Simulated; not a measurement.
# MgMnGe

```yaml
crystal:
  lattice:
    - [3.97000, 0.00000, 0.00000]
    - [0.00000, 3.97000, 0.00000]
    - [0.00000, 0.00000, 6.55200]
  atoms:
    - { symbol: Mg, position: [0.50000, 0.00000, 0.16230] }
    - { symbol: Mg, position: [0.00000, 0.50000, 0.83770] }
    - { symbol: Mn, position: [0.00000, 0.00000, 0.50000] }
    - { symbol: Mn, position: [0.50000, 0.50000, 0.50000] }
    - { symbol: Ge, position: [0.50000, 0.00000, 0.74830] }
    - { symbol: Ge, position: [0.00000, 0.50000, 0.25170] }
```

Atom numbers follow the list: Mg1, Mg2, Mn3, Mn4, Ge5, Ge6.

The cell comes from COD entry 1539680, which wasn't checked; take it as a given geometry.

Runs of this kind can end on a higher state of the open shell or of the magnetic order, so this needn't be the ground state of the method.

Methods: DFT, PBE, all-electron LAPW, scalar-relativistic; DFT, PBE, PAW with the program's default frozen-core files, scalar-relativistic; DFT, PBE, all-electron PAW with datasets made for the crystal, scalar-relativistic.

For LAPW: a Γ-centred 8×8×5 k mesh, Fermi–Dirac smearing of 0.03 eV, basis error target 0.5 meV/atom, spin-polarised from start moments Mn3 4, Mn4 4 μB. PAW takes a cutoff of 420 eV at this cell. The crystal-made all-electron datasets (AE datasets) take a cutoff of 280 eV at this cell. The runs share mesh, smearing and spin set-up. Values come from LAPW unless marked.

```json
{"Löwdin charges (with 0.75 e of the cell spilling out of the atomic basis, so their sizes and signs hang on that basis)": "Mg1 1.31, Mn3 0.46, Ge5 -1.39 e", "Density of states at the Fermi level (0.2 eV bin)": "3.98 states/eV per cell", "Band gap": "none: bands cross the Fermi level, a metal", "Bader charges (from the PAW run)": "Mg1 +1.51, Mn3 +0.04, Ge5 -1.55 e", "Stress xx, yy, zz (compression positive)": "-4.79, -4.79, -3.07 GPa", "Pressure at this cell": "-4.21 GPa", "Moment of the cell": "4.67 μB", "Largest force": "0.792 eV/Å on Ge5", "Volume per atom": "116.1 bohr³"}
```

Q: Give the computed value. Moments in the spheres.

A: Mg1 -0.03, Mn3 2.50, Ge5 -0.12 μB.

Q: Contact hyperfine fields (crystal-made datasets): what does the calculation give?

A: Mg1 -2.1, Mn3 -12.0, Ge5 -2.6 T, core polarisation included, positive along the moment of the spin-up electrons.

Run times: 3 timed runs behind this (inputs of 6 atoms) needed 67 s to 3.2 min of wall time each, on 2 threads (processor not recorded). The program was a development build.
